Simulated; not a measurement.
# Band structure of MgAu

```
CELL_PARAMETERS angstrom
3.27354 0.00000 0.00000
0.00000 3.27354 0.00000
0.00000 0.00000 3.27354
ATOMIC_POSITIONS crystal
Mg 0.50000 0.50000 0.50000
Au 0.00000 0.00000 0.00000
```

Atoms are numbered in the order listed.

Conventional cell: a = 3.274 Å, b = 3.274 Å, c = 3.274 Å, α = 90.00°, β = 90.00°, γ = 90.00°. Mg (atom 1) has 8 Au at 2.83 Å as nearest neighbours. Around Au (atom 2) lie 8 Mg at 2.83 Å.

Structure from Materials Project entry mp-437 (possibly hypothetical), not relaxed further.

No spin–orbit coupling, which matters for the heavy atoms here.

Computed with DFT, PBE, all-electron LAPW, scalar-relativistic.

Numerical set-up: a Γ-centred 12×12×12 k mesh, Fermi–Dirac smearing of 0.08 eV, basis error target 0.25 meV/atom, no spin polarisation.

Points in fractions of the reciprocal vectors of this cell: Γ (0, 0, 0), X (0, 0.5, 0), M (0.5, 0.5, 0), R (0.5, 0.5, 0.5). The path joins them by straight lines in the order Γ–X–M–Γ–R–X–R–M; legs that retrace an earlier one aren't tabulated. Energies are in eV from the Fermi level.

Question: Is there a gap?

Answer: none: with an odd electron count and no spin polarisation the bands can't all be full, a metal in this set-up (spin order or a larger cell could open a gap).

Question: List the levels between -14 and 6 eV at the symmetry points.

Answer: 
Γ: -9.01, -5.70 (×2), -3.97 (×3), 5.42 (×3)
X: -6.75, -5.42, -4.66 (×2), -4.20, -3.89, -2.50
M: -6.27, -5.56, -4.55 (×2), -3.26, -1.26 (×2), -0.56, 3.93
R: -5.80 (×3), -3.22 (×2), 2.04 (×3), 2.55, 4.79

Cost: the run behind this (2 atoms in its input) took 38 s (wall time) on one thread of Arm Neoverse V1, with a peak memory of 0.46 GiB. Command: `dft run input.yaml --threads 1 --pin off --max-ram 2048MiB --backend cpu --events-out ev --progress --plain --runs-dir out`. The host was shared, so the time is rough. The program was a development build.
